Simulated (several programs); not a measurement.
# Many methods on one cell: WTe2 (P6_3/mmc)

A 6-atom cell of WTe2 (P6_3/mmc) from a materials database, relaxed with r2SCAN+rVV10 in the unnamed code, was computed with several methods. The symmetry is P6_3/mmc (No. 194, hexagonal); conventional cell a = 3.539 Å, c = 14.206 Å, 25.68 Å³ an atom. Around Te lie 3 W at 2.72 Å; around W lie 6 Te at 2.72 Å. Spin-unpolarised throughout; all numbers are computed.

Space group P6_3/mmc (No. 194). a = 3.539 Å, b = 3.539 Å, c = 14.206 Å, α = 90.00°, β = 90.00°, γ = 120.00°
```tsv
atom	site	symmetry	x	y	z
Te	4f	3m.	0.3333	0.6667	0.8767
W	2c	-6m2	0.3333	0.6667	0.2500
```

Gaps and times are for a single point on this cell; volume and bulk modulus come from each method's own relaxation or energy curve at fixed shape, which is too stiff where a cell has free coordinates or axes. Times are rough, from shared hosts (AMD EPYC 7R13 Processor; Arm Neoverse V2; NVIDIA H100 80GB HBM3), and each method has its own mesh and cell size. A double dagger marks a value from a curve with shape and coordinates held. PM6 (MOPAC), PM7 (MOPAC), GFN1-xTB (tblite), GFN2-xTB (tblite) treat a cluster of cells at its zone centre, which samples few k points: where these miss a band edge, the gap comes out too large for that reason alone. Gaps from k meshes are read at a limited set of points (mesh, symmetry points, PBE's band edges), so each method's own least gap may be somewhat smaller. xTB and the PM methods were fitted mostly to molecules, and can miss a solid's gap by electronvolts. Minimal bases can be far off for gaps. Times of the plane-wave rungs are withheld (a dash), since they come from other jobs, hosts and meshes; the meshes of hybrids and Hartree-Fock don't converge their gaps to the digits shown. Curves at held shape can't give the bulk modulus of a layered or molecular crystal, so none is listed. GLLB-SC's gap includes the derivative discontinuity. d marks a direct gap, i an indirect one (no mark: not told apart), a dash a value that wasn't computed or didn't pass its checks.

| method | kind | gap (eV) | own volume (Å³/atom) | bulk modulus (GPa) | atoms computed | processor time |
| --- | --- | --- | --- | --- | --- | --- |
| PBE-D3(BJ) | semilocal | – | 24.30 | – | 6 | – |
| r2SCAN+rVV10 | semilocal | – | 25.68 | – | 6 | – |
| PBE-D4 | semilocal | – | 24.33 | – | 6 | – |
| light PBE (260 eV, its own mesh) | light plane-wave | 0.87 i | – | – | 6 | 3 s |
| GFN1-xTB (tblite) | tight binding | 1.31 | 24.63‡ | – | cluster | – |
| PM7 (MOPAC) | semi-empirical | 3.73 | 23.57‡ | – | cluster | – |
| GFN2-xTB (tblite) | tight binding | 0.46 | – | – | cluster | – |
| LDA | semilocal | 0.85 i | – | – | 6 | – |
| PBE/SZV (CP2K) | small basis | 0.56 i | – | – | 6 | – |
| PBE | semilocal | 0.87 i | – | – | 6 | – |
| PBE/DZVP (CP2K) | small basis | 0.86 i | 26.75‡ | – | 6 | – |
| r2SCAN | semilocal | 0.98 i | – | – | 6 | – |
| LC-ωPBE | hybrid | 4.94 d | – | – | 6 | – |
| PM6 (MOPAC) | semi-empirical | 2.83 | – | – | cluster | – |
| DDH-PBE0 | hybrid | 1.12 i | – | – | 6 | – |
| GLLB-SC (GPAW) | model potential | 1.28 | – | – | 6 | – |
| PBE+SOC | semilocal | 0.69 i | – | – | 6 | – |
| HSE06 | hybrid | 1.25 i | – | – | 6 | – |
| PBE0 | hybrid | 1.86 i | – | – | 6 | – |

Against HSE06 (1.25 eV) the nearest gap at the points sampled is that of GLLB-SC (GPAW) (+0.03 eV) and the farthest that of LC-ωPBE (+3.70 eV). HSE06 is only a yardstick of convenience, and nearness to it can be luck.

Only the rows marked +SOC include spin-orbit coupling.
